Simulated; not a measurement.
Set up this calculation, as the native input.

- Task: relaxation of cell and atoms
- Functional: PBE
- Dispersion: D3(BJ)
- Potentials or basis: built-in PAW
- Cutoff: 420 eV (not typed: the program's choice for these potentials)
- k mesh: 6 × 6 × 9
- Occupations: fermi-dirac, width 0.05 eV
- Spin: no spin polarisation

Crystal: TiO.

```
Ti O
1.0
     4.98909    0.00000    0.00000
    -2.49454    4.32068    0.00000
     0.00000    0.00000    2.87331
Ti O
3 3
Direct
  0.00000 0.00000 0.00000
  0.33333 0.66667 0.50000
  0.66667 0.33333 0.50000
  0.00000 0.39444 0.00000
  0.39444 0.00000 0.00000
  0.60556 0.60556 0.00000
```

The cell comes from a database or a generator and needn't be the stable form of this composition.

The input as run:

input.yaml

```yaml
crystal:
  lattice:
    - [4.989087772, 0.0, 0.0]
    - [-2.494543886, 4.3206767523, 0.0]
    - [0.0, 0.0, 2.87331344]
  atoms:
    - { symbol: Ti, position: [0.0, 0.0, 0.0] }
    - { symbol: Ti, position: [0.3333333333, 0.6666666667, 0.5] }
    - { symbol: Ti, position: [0.6666666667, 0.3333333333, 0.5] }
    - { symbol: O, position: [0.0, 0.39444076, 0.0] }
    - { symbol: O, position: [0.39444076, 0.0, 0.0] }
    - { symbol: O, position: [0.60555924, 0.60555924, 0.0] }
hamiltonian:
  xc: pbe
  pseudopotentials: { kind: paw }
  dispersion: d3bj
kpoints:
  mp_grid: { grid: [6, 6, 9] }
scf:
  occupations: { method: fermi_dirac, width: 0.05 }
output:
  forces: true
  stress: true
  eigenvalues: true
  write_density: true
  write_potential: true
  elf: true
  volumetric_format: npy
relax:
  f_tol: 0.01
  max_steps: 40
  cell: { stress_tol: 0.05 }
```

Potentials or basis: built-in PAW.

The run is started by

```sh
$ dft run input.yaml --threads 2 --pin off --max-ram 5632MiB --backend cpu --events-out ev --progress --plain --runs-dir out
```

Results of the run:

The relaxed volume is 10.15 Å³/atom and the relaxed cell is a = 4.968 Å, b = 4.968 Å, c = 2.850 Å, α = 90.00°, β = 90.00°, γ = 120.00°. The space group after relaxing (to 0.05 Å) is P-62m (No. 189), the energy gained by relaxing is 2.2 meV/atom and the ionic steps are 7. The pressure after relaxing is 0.0 GPa and the band gap on the k mesh is none (metal or under the smearing width).

Caveat: the plane-wave basis is chosen anew once the cell has moved, so the energies of steps on either side of that aren't comparable; the pressure holds a Pulay correction of +0.6 GPa for the finite cutoff; semilocal functionals often make such compounds metallic where correlation or magnetic order opens a gap, which also shifts bond lengths; pairwise dispersion overbinds metals, which lowers pressure and volume.

It took 34 s on 2 threads of Arm Neoverse V1, on a shared host, peak memory 0.36 GiB.
